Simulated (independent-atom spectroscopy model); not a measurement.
Calculated thin-foil intensities (RBEB ionisation, xraylib yields and rates) for an ideal detector. Only a fixed set of main lines is modelled (Kα, Kβ; from Sc Lℓ, Lη, Lα, Lβ1-4,6,15, Lγ1-3; from Gd Mα and Mβ, which are rough), and Siegbahn partners within 80 eV are merged at their weighted mean. Lines under 0.5 % are left out. Conditions: 200 keV beam, spectrum up to 20 keV.

Q: Which composition gives this spectrum?

```
energy (keV)  relative intensity
       0.277                23.9
       0.392                18.2
       1.487               100.0
       1.554                 1.3
```

In this model the signal per atom, relative to the largest, is 0.478 for the peak at 0.277, 0.546 for the peak at 0.392, 1.00 for the peak at 1.487.

A. Al₆C₃N₂
B. Al₁₂CN
C. Al₅C₃N
D. Al₈C₃N₄

A: A. Assignments: 0.277 C Kα1,2, 0.392 N Kα1,2, 1.487 Al Kα1,2, 1.554 Al Kβ1,3. Intensity over signal per atom gives C 23.9/0.478 ≈ 50, N 18.2/0.546 ≈ 33, Al 100.0/1.00 ≈ 100, in the ratio 3 : 2 : 6.
